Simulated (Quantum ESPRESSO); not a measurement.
AgPd: equation of state with PBE

AgPd:

```
CELL_PARAMETERS angstrom
2.81408 0.00000 0.00000
-1.40704 2.43707 0.00000
0.00000 0.00000 4.67899
ATOMIC_POSITIONS crystal
Ag 0.00000 0.00000 0.50000
Pd 0.66667 0.33333 0.00000
```

The cell comes from a database or a generator and needn't be the stable form of this composition.

```
Program             : Quantum ESPRESSO 7.5
Task                : equation of state
Functional          : PBE
Potentials or basis : SSSP 1.3 efficiency PBE
Cutoff              : 816 eV
Density cutoff      : 3265 eV
k mesh              : 11 × 11 × 6
Occupations         : fermi-dirac, width 0.05 eV
Spin                : no spin polarisation
Mixing beta         : 0.5
Most SCF iterations : 120
SCF threshold       : 4e-10 Ry
```

```json
{"Equilibrium volume": "16.42 Å³/atom", "Bulk modulus at fixed shape and positions": "128 GPa", "Pressure derivative of the bulk modulus": "5.6"}
```

Energy against volume, from the lowest point:
```
volume (Å³/atom)  energy (meV/atom)
          15.082              52.70
          15.403              29.09
          15.724              13.02
          16.044               3.59
          16.365               0.00
          16.686               1.53
          17.007               7.56
```

All runs of the series together: 2.6 min on 2 threads of Arm Neoverse V1 (shared host).

Caveat: the cell was scaled at fixed shape and fractional positions, which overstates the stiffness of a crystal with free parameters, most of all of layers and chains.
